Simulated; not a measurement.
SiH7N2F5: Field gradients at the nuclei

The cell is a computed structure from the Materials Project (it need not be an observed phase).

```
Si H N F
1.0
     6.31155    0.00000    0.00000
     0.00000    7.25941    0.00000
    -6.13897    0.00000    6.31060
Si H N F
2 14 4 10
Direct
  0.49922 0.27190 0.74787
  0.49922 0.72810 0.24787
  0.09555 0.91509 0.87615
  0.88767 0.92023 0.61405
  0.84178 0.91863 0.22463
  0.14842 0.91723 0.27083
  0.88767 0.07977 0.11405
  0.09555 0.08492 0.37615
  0.14842 0.08277 0.77083
  0.84178 0.08137 0.72463
  0.24935 0.57457 0.61010
  0.53465 0.58911 0.86838
  0.58537 0.59287 0.70631
  0.24935 0.42543 0.11010
  0.58537 0.40713 0.20631
  0.53465 0.41089 0.36838
  0.99523 0.00005 0.74718
  0.99523 0.99995 0.24718
  0.46510 0.53371 0.73216
  0.46510 0.46629 0.23216
  0.53094 0.03765 0.76223
  0.53094 0.96235 0.26223
  0.87782 0.29251 0.94541
  0.12070 0.25396 0.54957
  0.48218 0.27071 0.93427
  0.51600 0.27606 0.56087
  0.12070 0.74604 0.04957
  0.87782 0.70749 0.44541
  0.51600 0.72394 0.06087
  0.48218 0.72929 0.43427
```

Atoms are numbered from 1 in the order listed; like atoms form one site, named after its first atom.

Computed with an electronic-structure code: DFT, PBE, plane waves and PAW, scalar-relativistic, 420 eV cutoff, Γ-centred 5×3×4 k-points, Fermi–Dirac smearing 0.02 eV.

Conventions: |V_zz| ≥ |V_yy| ≥ |V_xx|, η = (V_xx − V_yy)/V_zz, C_Q = eQV_zz/h. Directions are in the Cartesian axes of the cell vectors above, for the atom listed; none is given where the gradient is under 0.02 or η is above 0.95.

**Question.** What field gradients does the calculation give at each kind of site?

**Answer.** 

```
site  first atom                              first shell  V_zz (10²¹ V/m²)     η  direction of V_zz (x, y, z)
  Si           1        5 F at 1.71–1.72 Å, 1 N at 1.91 Å             -0.83  0.05             -0.05 1.00 -0.05
  H3           3        1 N at 1.03 Å; also 1 F at 1.88 Å              2.91  0.01             -0.13 -0.59 0.80
  H4           4   1 N at 1.03 Å; also 2 F at 2.11–2.24 Å              3.08  0.01              -0.13 0.56 0.82
  H5           5   1 N at 1.03 Å; also 2 F at 2.04–2.23 Å              3.10  0.01               0.81 0.57 0.13
  H6           6   1 N at 1.03 Å; also 2 F at 2.04–2.21 Å              3.08  0.01              0.81 -0.58 0.14
 H11          11        1 N at 1.03 Å; also 1 F at 1.95 Å              3.13  0.04              0.59 -0.27 0.76
 H12          12        1 N at 1.03 Å; also 1 F at 2.03 Å              3.15  0.04              -0.38 0.38 0.85
 H13          13        1 N at 1.03 Å; also 1 F at 2.23 Å              3.29  0.02              0.90 0.41 -0.15
 N17          17                            4 H at 1.03 Å             -0.20  0.80             -0.04 -0.60 0.80
 N19          19            3 H at 1.03 Å, 1 Si at 1.91 Å             -3.33  0.14             -0.10 0.99 -0.07
 F21          21                           1 Si at 1.71 Å             11.47  0.01             -0.06 1.00 -0.05
 F23          23       1 Si at 1.72 Å; also 1 H at 1.95 Å             11.80  0.11               0.69 0.10 0.72
 F24          24       1 Si at 1.72 Å; also 1 H at 1.88 Å             11.14  0.13               0.67 0.09 0.74
 F25          25       1 Si at 1.72 Å; also 1 H at 2.04 Å             11.49  0.10              0.72 0.01 -0.69
 F26          26  1 Si at 1.72 Å; also 2 H at 2.03–2.04 Å             11.74  0.10              0.74 0.03 -0.68
```

At H3, H4, H5, H6, H11 and H12 and others V_zz points along its bond to N (within 2°) in each case. At F21, F23, F24, F25 and F26 V_zz points along its bond to Si (within 2°) in each case. At Si V_zz points along its one bond to N (within 1°).

The lattice is static: at room temperature ammonium and NH₃ may turn and average the couplings of their hydrogen.

Cost: the run behind this (30 atoms in its input) took 75 s (wall time) on one thread of Arm Neoverse V2. Command: `dft run input.yaml --threads 1 --pin off --max-ram 2560MiB --backend cpu --events-out ev --progress --plain --runs-dir out`. The host was shared, so the time is rough. The program was a development build.
